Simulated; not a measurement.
**ZnS: stacking-fault energy from two polytypes**

Theory: DFT PBE+D3(BJ), scalar-relativistic, plane waves, PAW. Settings: cutoff 420 eV, Γ-centred meshes spaced at most about 0.3 Å⁻¹ (2π included), Gaussian smearing. No spin polarisation.

These are static total energies at zero pressure.

| form | space group | cell | V (Å³/atom) | gap on mesh (eV) | source |
| --- | --- | --- | --- | --- | --- |
| zinc blende | F-43m (No. 216) | a = 5.376 Å | 19.42 | 2.18 | COD |
| wurtzite | P6_3mc (No. 186) | a = 3.794 Å, c = 6.235 Å | 19.43 | 2.24 | COD |

Task: Is the cubic or the hexagonal stacking preferred, and by what margin?

Result: The zinc blende form, by 3.6 meV/atom. The wurtzite cell has c/a = 1.644, above the ideal 1.633.

Task: Estimate the energy of an intrinsic stacking fault in the zinc blende form, counting only the coupling of neighbouring layers.

Result: Give each double layer a label, c where its two neighbours sit on different positions and h where they sit on the same. The zinc blende form is all c and the wurtzite form all h, so turning one layer from c to h costs the energy difference per pair of atoms: 3.6 × 2 = 7.2 meV. An intrinsic fault (…ABC|BCA…) holds two h layers, a twin boundary one. One pair of atoms covers A = (√3/2)·a² with a = 3.801 Å (the cubic edge over √2), so A = 12.512 Å². Then γ = 2 × 7.2 meV / 12.512 Å² = 1.15 meV/Å², and with 1 meV/Å² = 16.022 mJ/m² that is 18 mJ/m². A twin boundary costs about half, 9 mJ/m². Couplings to farther layers and the strain of holding the other stacking on the host's lattice are left out.

Kohn–Sham gaps at this level usually fall short of measured ones.

Zinc blende is favoured only slightly, as expected for two structures that share the same tetrahedral Zn–S bonding and have nearly equal volumes. They differ first in how successive double layers are rotated: bonds along the stacking axis are all staggered in zinc blende, while wurtzite has eclipsed ones. The eclipsed arrangement brings some unlike ions closer, a Coulomb gain that grows with ionicity, but it also costs repulsion between bonds. In moderately ionic ZnS the two nearly cancel, and the stretched c/a suggests that repulsion narrowly prevails, though the dispersion term may also contribute to the small difference.

The low fault energy of 18 mJ/m² follows from the same near-balance, since a fault leaves every atom fourfold coordinated and breaks no bonds. This fits the well-known polytypism of ZnS and its readiness to form faults and twins. With a single layer coupling, however, every mixed stacking falls on a straight line between the two end members, so the estimate cannot show whether a longer-period polytype would lie lower than both.
